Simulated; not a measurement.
NaOH (Cmcm) from a database of computed structures, relaxed with r2SCAN, was run under altered settings. All numbers are computed, without spin polarisation but where a row says otherwise.

```xyz
6
Lattice="3.3758 0.0000 -0.2070 0.0000 3.3693 0.0000 -1.3485 0.0000 5.6127" Properties=species:S:1:pos:R:3 pbc="T T T"
Na    2.0135    0.0000    3.3658
Na    0.2054    1.6846    1.5071
H     1.8140    0.0000    0.1232
H     0.4049    1.6846    4.7497
O     1.8738    0.0000    1.0830
O     0.3451    1.6846    3.7900
```

The base run's other keys:
```yaml
kpoints:
  mp_grid: { grid: [6, 6, 4] }
hamiltonian:
  xc: r2scan
scf:
  occupations: { method: fixed }
  n_extra_bands: 5
```

It takes 6 iterations with 1579 plane waves at 500 eV and 56 k points, and leaves a mean stress of -0.01 GPa. The gap over this mesh is 3.686 eV. It ran on 4 threads of Arm Neoverse N1 (shared host).

Outcomes, with energy and stress as changes against the base:
```
                                               setting            outcome  ΔF (meV/atom)  Δ mean stress (GPa)  gap on the mesh (eV)  iterations  wall time
                         scf.occupations: gaussian 0.5          converged            0.0                 0.00                 3.686           6      5.2 s
                                    basis.ecutwfc: 350  converged, warned            +33                 0.00                 3.684           7      3.5 s
                       kpoints.mp_grid.grid: [2, 2, 2]          converged            +36                +0.70                 3.612           7      2.2 s
                                    scf.mixing.ndim: 2          converged            0.0                 0.00                 3.686           9      6.3 s
                      scf.occupations: fermi_dirac 0.2          converged            0.0                 0.00                 3.686           6      5.2 s
                                  scf.n_extra_bands: 0          converged            0.0                 0.00                 3.686           6      4.8 s
hamiltonian.pseudopotentials: nc (cutoff then 1290 eV)          converged              –                -0.03                 3.654           8       19 s
                                   scf.mixing.ndim: 30          converged            0.0                 0.00                 3.686           6        5 s
                                  scf.mixing.beta: 1.0          converged            0.0                 0.00                 3.686           6      5.5 s
                                 scf.mixing.beta: 0.05          converged            0.0                 0.00                 3.686           9      6.4 s
                                    basis.ecutwfc: 600          converged           -1.3                -0.01                 3.685           6      6.9 s
                scf.occupations: methfessel_paxton 1.5          converged           +3.3                -0.18                 3.677           6      5.1 s
```
A dash marks a value that wasn't obtained or can't be compared. Stress is positive in compression. The base took 4.9 s.

- basis.ecutwfc: 350. 963 plane waves in place of 1579. The free energy moves by +33 meV an atom, the mean stress by 0.00 GPa and the gap on the mesh by -0.002 eV (to 3.684). The basis is too small: these are errors of the cutoff. Warned: cutoff below recommended.
- kpoints.mp_grid.grid: [2, 2, 2]. The free energy moves by +36 meV an atom, the mean stress by +0.70 GPa and the gap on the mesh by -0.073 eV (to 3.612). The mesh is too coarse.
- hamiltonian.pseudopotentials: nc. Another set of potentials replaces the default one; the cutoff becomes 1290 eV and the cell holds 32 electrons (base 32). The mean stress moves by -0.03 GPa and the gap on the mesh by -0.031 eV (to 3.654). Totals and absolute levels hang on the potentials; gap and stress can be compared.
- scf.occupations: methfessel_paxton 1.5. The free energy moves by +3.3 meV an atom, the mean stress by -0.18 GPa and the gap on the mesh by -0.009 eV (to 3.677). The term −TS is +18.1 meV an atom, of a sign that arises since this scheme's broadening is partly negative. A width of 1.5 eV moves electrons across a gap of 3.69 eV: this is no longer the ground state.

Within 1 meV an atom, 0.1 GPa and 0.005 eV of the base stay: scf.occupations: gaussian 0.5; scf.mixing.ndim: 2; scf.occupations: fermi_dirac 0.2; scf.n_extra_bands: 0; scf.mixing.ndim: 30; scf.mixing.beta: 1.0; scf.mixing.beta: 0.05.
